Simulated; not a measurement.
A crystal relaxed with r2SCAN+rVV10 has space group I4/mmm (No. 139) and a = 4.276 Å, c = 7.719 Å.

```json
{"atom": "Pb", "site": "2a", "x": "0.0000", "y": "0.0000", "z": "0.0000"}
{"atom": "Xx", "site": "4e", "x": "0.0000", "y": "0.0000", "z": "0.2555"}
{"atom": "Xx", "site": "4c", "x": "0.0000", "y": "0.5000", "z": "0.0000"}
```

r2SCAN gives an indirect gap of 2.70 eV, from X to Γ; the least direct gap is 2.87 eV at Γ. With HSE06 the valence top lies at X and the conduction bottom at Γ, 3.84 eV higher; the smallest vertical gap, at Γ, is 4.27 eV. The PBE gap is indirect, 2.15 eV (X to Γ), below the direct gap of 2.32 eV at Γ. Meshes: r2SCAN 8×8×8, HSE06 6×6×6, PBE 8×8×8. r2SCAN's ε∞ is 2.9 along x and y, 2.8 along z.

Question: Which element is Xx?
A. F
B. Br
C. H
D. Cl

Answer: A. Xx is F: a 5-atom cell of PbF₄ started from a crystallographic database. Pb has 6 F at 1.97–2.14 Å; F has 1 Pb at 1.97 Å; F has 2 Pb at 2.14 Å.

Calculated for a static, non-magnetic cell.

Spin-orbit coupling is left out; in compounds of Pb, Bi, Tl or Hg it can lower a gap by up to about 1 eV, split its edges or invert the bands.

For a response run the program warns that the ground state's bands aren't all converged, so ε∞ carries an extra error.

Timing: 8 timed runs behind this (inputs of 5 atoms) took 3.2 to 76 s of wall time each (median 32 s), on 2 threads of AMD EPYC 7R13 (Zen 3), plus one NVIDIA H100 GPU for 3 of the runs. Among them: PBE band structure, 4 s on 2 threads; HSE06 single point, 76 s on one NVIDIA H100 GPU, with 2 threads. This isn't a like-for-like benchmark. The hosts were shared with other jobs. The program was a development build.
